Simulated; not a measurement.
# LaNbO4: ⁹³Nb nuclear quadrupole resonance

Cell: a COD entry, ions relaxed with PBE at fixed cell.

```cif
data_LaNbO4
_symmetry_space_group_name_H-M 'I4_1/a:1'
_symmetry_Int_Tables_number 88
_cell_length_a 5.4001
_cell_length_b 5.4001
_cell_length_c 11.6661
_cell_angle_alpha 90.000
_cell_angle_beta 90.000
_cell_angle_gamma 90.000
loop_
_atom_site_label
_atom_site_type_symbol
_atom_site_symmetry_multiplicity
_atom_site_Wyckoff_symbol
_atom_site_fract_x
_atom_site_fract_y
_atom_site_fract_z
La La 4 b 0.0000 0.0000 0.5000
Nb Nb 4 a 0.0000 0.0000 0.0000
O O 16 f 0.2449 0.1606 0.0859
```

One atom of each set is listed; the run and its k-mesh use a cell of 12 atoms with edges of 6.97, 6.97, 6.97 Å.

Method: Kohn–Sham DFT, PBE, plane waves and PAW, scalar-relativistic, 420 eV cutoff, Γ-centred 5×5×5 k-points, Fermi–Dirac smearing 0.02 eV.

⁹³Nb: I = 9/2, Q = -320.0 mb (year-2017 value). Static lattice, zero field.

Q: The simulated lines lie at 2.21, 4.42, 6.63, 8.84 MHz. What are |C_Q|, η and |V_zz| at Nb?

A: For I = 9/2 and η = 0 the lines are |C_Q|/24 times 1, 2, 3 and 4; η shifts the lowest up most. Here |C_Q| = 53.1 MHz, η = 0.00 and |V_zz| = 6.86 × 10²¹ V/m². The calculation gives V_zz positive; the lines don't show the sign. The site has 4 O at 1.87 Å; also 4 O at 2.96 Å.

An axis of threefold or higher order runs through Nb, so V_zz lies along it and η is zero.

Without spin–orbit coupling (the program notes it for Nb) the gradients can shift by some per cent, and by up to a factor of two, as the program warns.

The relaxation (3 steps) took 19 s of wall time (19 s of CPU time) and 0.7 GiB at its peak, on 1 thread of AMD EPYC 9R45 96-Core Processor (Zen 5) (x86_64; 44 cores open to the job, memory cap 2.5 GiB, no GPU), a shared host with a load of 0.6 a core.
